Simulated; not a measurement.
# LaSi: the cost of one run

Method: DFT, levels as named, plane waves, PAW.

## Step 1: The structure to begin with

The structure is orthorhombic, space group Pnma (No. 62). The conventional cell has a = 8.380 Å, b = 3.990 Å, c = 6.020 Å, α = 90.00°, β = 90.00°, γ = 90.00°. La (site symmetry m) is surrounded by 7 Si at 3.14 to 3.29 Å. Around Si (site symmetry m) lie 2 Si at 2.44 Å and 7 La at 3.14 to 3.29 Å.

As a file:

```cif
data_structure
_symmetry_space_group_name_H-M 'P 1'
_symmetry_Int_Tables_number 1
_cell_length_a 8.3800
_cell_length_b 3.9900
_cell_length_c 6.0200
_cell_angle_alpha 90.000
_cell_angle_beta 90.000
_cell_angle_gamma 90.000
_cell_volume 201.29
loop_
_atom_site_label
_atom_site_type_symbol
_atom_site_fract_x
_atom_site_fract_y
_atom_site_fract_z
_atom_site_occupancy
La1 La 0.18010 0.25000 0.11360 1
La2 La 0.31990 0.75000 0.61360 1
La3 La 0.68010 0.25000 0.38640 1
La4 La 0.81990 0.75000 0.88640 1
Si1 Si 0.03030 0.25000 0.60870 1
Si2 Si 0.46970 0.75000 0.10870 1
Si3 Si 0.53030 0.25000 0.89130 1
Si4 Si 0.96970 0.75000 0.39130 1
```

## Step 2: Relaxation with PBE

File input.yaml:

```yaml
crystal:
  lattice:
    - [8.38, 0.0, 0.0]
    - [0.0, 3.99, 0.0]
    - [0.0, 0.0, 6.02]
  atoms:
    - { symbol: La, position: [0.1801, 0.25, 0.1136] }
    - { symbol: La, position: [0.3199, 0.75, 0.6136] }
    - { symbol: La, position: [0.6801, 0.25, 0.3864] }
    - { symbol: La, position: [0.8199, 0.75, 0.8864] }
    - { symbol: Si, position: [0.0303, 0.25, 0.6087] }
    - { symbol: Si, position: [0.4697, 0.75, 0.1087] }
    - { symbol: Si, position: [0.5303, 0.25, 0.8913] }
    - { symbol: Si, position: [0.9697, 0.75, 0.3913] }
  symmetry: { tolerance: 0.0003 }
hamiltonian:
  xc: pbe
  pseudopotentials: { kind: paw, paw: { folder: soft_1 } }
basis:
  ecutwfc: 420
magnetization:
  spin_polarized: false
scf:
  occupations: { method: fermi_dirac, width: 0.1 }
kpoints:
  mp_grid: { grid: [4, 8, 5], shift: [0, 0, 0] }
output:
  forces: true
  stress: true
  eigenvalues: true
relax:
  max_steps: 60
  cell: {}
```

The run is started by

```bash
$ dft run input.yaml --threads 2 --pin off --max-ram 5632MiB --backend cpu --events-out ev --progress --plain --runs-dir out
```

What time and memory should one allow on 2 threads of Intel Xeon Platinum 8259CL at 2.50GHz (Skylake/Cascade Lake), shared host?

About 1.9 min, with a peak of 0.73 GiB.
